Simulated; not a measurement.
## Two states of Cr2SiO4

```yaml
crystal:
  lattice:
    - [0.00000, 5.66095, 4.86216]
    - [2.89003, 0.00000, 4.86216]
    - [2.89003, 5.66095, 0.00000]
  atoms:
    - { symbol: Cr, position: [0.48160, 0.48160, 0.76840] }
    - { symbol: Cr, position: [0.76840, 0.76840, 0.48160] }
    - { symbol: Cr, position: [0.51840, 0.51840, 0.23160] }
    - { symbol: Cr, position: [0.23160, 0.23160, 0.51840] }
    - { symbol: Si, position: [0.12500, 0.12500, 0.12500] }
    - { symbol: Si, position: [0.87500, 0.87500, 0.87500] }
    - { symbol: O, position: [0.32290, 0.14010, 0.77470] }
    - { symbol: O, position: [0.14010, 0.32290, 0.26230] }
    - { symbol: O, position: [0.26230, 0.77470, 0.14010] }
    - { symbol: O, position: [0.77470, 0.26230, 0.32290] }
    - { symbol: O, position: [0.67710, 0.85990, 0.22530] }
    - { symbol: O, position: [0.85990, 0.67710, 0.73770] }
    - { symbol: O, position: [0.73770, 0.22530, 0.85990] }
    - { symbol: O, position: [0.22530, 0.73770, 0.67710] }
```

Level: PBE, with U_eff = 3.09 eV on Cr d (all-electron-ortho-atomic projectors); 420 eV; 4×4×4 Γ-centred mesh; cold occupations (width 0.0322 eV); the program, fixed geometry.

State A: Cr1 down, Cr2 up, Cr3 up, Cr4 down (collinear spin). State B: Cr1 up, Cr2 down, Cr3 up, Cr4 down (collinear spin).

Question: Which state is lower, and how do they differ?

Answer: They are level within 1 meV an atom.

| state | free energy (meV/atom) | largest moment in a small sphere (μB) | net moment (μB/cell) | gap on mesh (eV) | pressure (GPa) | largest force (eV/Å) |
| --- | --- | --- | --- | --- | --- | --- |
| A | 0.0 | 3.04 | 0.00 | 2.67 | -0.9 | 0.47 |
| B | 0.6 | 3.04 | 0.00 | 2.74 | -0.9 | 0.44 |

Origin: a database entry at a rescaled volume.

Of two timed runs behind this (inputs of 14 atoms), the shorter took 80 s of wall time and the longer 2.4 min, on 2 threads (processor not recorded). The program was a development build.
